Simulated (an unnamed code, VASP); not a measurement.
NiO2: VASP beside the unnamed code

The input INCAR:

```
SYSTEM = NiO2
ALGO     = Normal         ! electronic algorithm
EDIFF    = 1E-7           ! SCF threshold, eV
ENCUT    = 520            ! plane-wave cutoff, eV
GGA      = PE             ! functional
ISIF     = 2              ! what is computed and relaxed
ISMEAR   = -1             ! smearing method
ISPIN    = 2              ! spin polarisation
LASPH    = .True.         ! aspherical terms in the spheres
LCHARG   = .False.        ! write CHGCAR
LMAXMIX  = 4              ! l up to which the mixer works
LORBIT   = 11             ! projections on sites
LREAL    = .False.        ! projectors in reciprocal space
LWAVE    = .False.        ! write WAVECAR
MAGMOM   = 1 0 0          ! initial moments
NBANDS   = 22             ! bands
NELM     = 150            ! most SCF steps
PREC     = Accurate       ! precision mode
SIGMA    = 0.05           ! smearing width, eV
```

KPOINTS

```
k-points
0
Gamma
  11 11 6
  0 0 0
```

File POSCAR:

```
NiO2
1.0
    2.4377000000     -1.4070500000      0.0000000000
    2.4377000000      1.4070500000      0.0000000000
   -1.6073222799      0.0000000000      4.5253057372
Ni O
1 2
Direct
    0.0000000000      0.0000000000      0.0000000000
    0.2620000000      0.2620000000      0.7690000000
    0.7380000000      0.7380000000      0.2310000000
```

The input input.yaml:

```yaml
crystal:
  lattice:
    - [2.4377, -1.40705, 0.0]
    - [2.4377, 1.40705, 0.0]
    - [-1.6073222799, 0.0, 4.5253057372]
  atoms:
    - { symbol: Ni, position: [0.0, 0.0, 0.0], spin: 1.0 }
    - { symbol: O, position: [0.262, 0.262, 0.769] }
    - { symbol: O, position: [0.738, 0.738, 0.231] }
hamiltonian:
  xc: pbe
  pseudopotentials: { kind: paw }
magnetization:
  spin_polarized: true
kpoints:
  mp_grid: { grid: [11, 11, 6] }
scf:
  occupations: { method: fermi_dirac, width: 0.05 }
output:
  forces: true
  stress: true
  eigenvalues: true
```

Alike in both runs: task single point; functional PBE; k mesh 11 × 11 × 6; occupations fermi-dirac, width 0.05 eV; collinear spin, ferromagnetic start.

```csv
,VASP,unnamed code
version,VASP 6.6.1,unnamed code
potentials or method,"VASP PAW PBE potentials, release 64 (Ni, O)",unnamed-code PAW
plane-wave cutoff (eV),520,420
valence electrons in the cell,22,30
```

```tsv
	VASP	unnamed code	unnamed code less VASP
gap on the k mesh at the Fermi level (eV)	0.72	0.75	+0.029
least direct gap on the mesh (eV)	0.87	0.89	+0.028
pressure (GPa)	-9.3	-10.0	-0.74
largest component of the traceless stress (GPa)	4.92	4.85	-0.071
rms of the force components (eV/Å)	0.794	0.833	+0.0381
net moment per atom (μB)	0.00	0.00	0.000
```

Atom by atom the forces differ by 0.038 eV/Å (rms over components). The functional is the same, so the differences come from potentials, cutoffs and numerics. The two sets of potentials don't hold the same shells in valence.

Caveats: forces of over 1 eV/Å show positions far from the minimum, so gaps and moduli don't describe the material at rest; an odd mesh through Γ misses points on the zone boundary, where band edges often lie (VASP); odd divisions of the mesh miss points on the zone boundary, where band edges often lie, so the gap on the mesh can be too wide (unnamed code); the pressure holds a Pulay correction of +0.9 GPa for the finite cutoff (unnamed code); the starting moments weren't kept (unnamed code). A hybrid or GW would open this gap; PBE tends to underestimate it.

Run times:

- unnamed code: 14 s of wall time on 2 threads of an Intel Xeon at 2.7 GHz, started by `dft run input.yaml --threads 2 --pin off --max-ram 5120MiB --backend cpu --events-out ev --progress --plain --runs-dir out`.

Each run was timed once on a shared host, so it is rough. A run may also have computed things that aren't shown. The unnamed code was a development build. These times show the scale of the cost.
